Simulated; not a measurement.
The calculation used an electronic-structure code, DFT PBE, scalar-relativistic, plane waves, PAW. All cells share a 420 eV cutoff and Γ-centred k meshes spaced at most about 0.3 Å⁻¹ (about 0.25 or finer for metals, 2π included). Spin is collinear.

Each guess is relaxed in cell and atoms at zero pressure, on a coarse mesh first where it starts far from rest and then on a converged one. The steps can't lower the symmetry of the start, but it can rise. Energies are static (0 K, no zero-point motion).

Two unrelaxed guesses for FeNiGe:

A. (collinear spin from parallel moments)

Space group Cmmm (No. 65). a = 4.132 Å, b = 4.952 Å, c = 3.810 Å, α = 90.00°, β = 90.00°, γ = 90.00°
```
atom  site  symmetry       x       y       z
  Fe    2b       mmm  0.5000  0.0000  0.0000
  Ni    2a       mmm  0.0000  0.0000  0.0000
  Ge    2d       mmm  0.0000  0.0000  0.5000
```

B. (collinear spin from parallel moments)

Space group P4/mmm (No. 123). a = 3.170 Å, b = 3.170 Å, c = 3.944 Å, α = 90.00°, β = 90.00°, γ = 90.00°
```csv
atom,site,symmetry,x,y,z
Fe,1a,4/mmm,0.0000,0.0000,0.0000
Ni,1b,4/mmm,0.0000,0.0000,0.5000
Ge,1c,4/mmm,0.5000,0.5000,0.0000
```

Task: Which guess leads to the lower structure, and by how much?

Result: A ends lower, by 257 meV/atom. A: Cmmm at 13.0 Å³/atom → P4/mmm at 16.6 Å³/atom; B: P4/mmm at 13.2 Å³/atom → P4/mmm at 16.5 Å³/atom. Counting Ge atoms around Fe and Ni (those within 1.25 times the shortest such distance or 1.15 times the sum of covalent radii, 1.27 where that leaves under three; the shortest distance is added where it exceeds 1.18 times the sum of covalent radii), the end of A has Fe 8 from 3.2 Å, Ni 2 and the end of B has Fe 4, Ni 8 from 3.3 Å. End of A. Conventional cell: a = 3.341 Å, c = 4.450 Å. Ge is surrounded by 2 Ni at 2.23 Å; Fe has 4 Ni at 2.36 Å; Ni is surrounded by 2 Ge at 2.23 Å and 4 Fe at 2.36 Å. End of B. Conventional cell: a = 3.275 Å, c = 4.615 Å. Ge has 4 Fe at 2.32 Å; Fe is surrounded by 2 Ni at 2.31 Å and 4 Ge at 2.32 Å; Ni is surrounded by 2 Fe at 2.31 Å.

Cells without such a test can be saddle points. Shaken at random and relaxed again, the end of B falls into a cell with space group Pm (No. 6), 0.78 eV/atom lower, so it is a saddle point or a shallow minimum. Neither end is the lowest form computed: that has space group P6_3/mmc (No. 194), is reached from a Materials Project cell and lies 0.62 eV/atom below the better end. Even the lowest of the cells shown lies +0.48 eV/atom against the elements. The magnetic state reached may not be the lowest. Some types were kept out of the candidates beforehand, so the set may lack a known form.
